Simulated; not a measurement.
A crystal relaxed with r2SCAN+rVV10 in a plane-wave code has space group Cmc2_1 (No. 36) and a = 8.370 Å, b = 5.141 Å, c = 4.907 Å.

```csv
atom,site,x,y,z
P,4a,0.5000,0.3560,0.9967
Xx,4a,0.5000,0.5999,0.8101
F,8b,0.6399,0.1720,0.9271
```

The r2SCAN gap is indirect, 6.618 eV (Γ–Y (0.27 of the way from Γ) to Γ), below the direct gap of 6.619 eV at Γ. Least and direct gap differ so little that the kind isn't settled. HSE06 gives a direct gap of 7.66 eV at Γ. Meshes: r2SCAN 6×6×6, HSE06 4×4×4.

Question: Which element is Xx?
A. Sb
B. N
C. As
D. Bi

Answer: B. Xx is N: an 8-atom cell of PNF2 started from a crystallographic database. Around P lie 2 F at 1.54 Å and 2 N at 1.55 Å; around N lie 2 P at 1.55 Å; around F lie 1 P at 1.54 Å.

No spin polarisation and no zero-point or thermal motion.

Where an edge lies off the special points, it is a point of the mesh or the k point where a search put PBE's edge or least direct gap, reused for the other functionals, whose own edges may lie a little apart.

The meshes of the hybrids are coarse, so their gaps aren't converged to the digits shown.

Timing: 6 timed runs behind this (inputs of 8 atoms) needed 12 s to 3 min of wall time each (median 31 s), on 2 threads of AMD EPYC 7R13 (Zen 3), plus one NVIDIA H100 GPU for 2 of the runs. The hosts were shared with other jobs. The program was a development build.
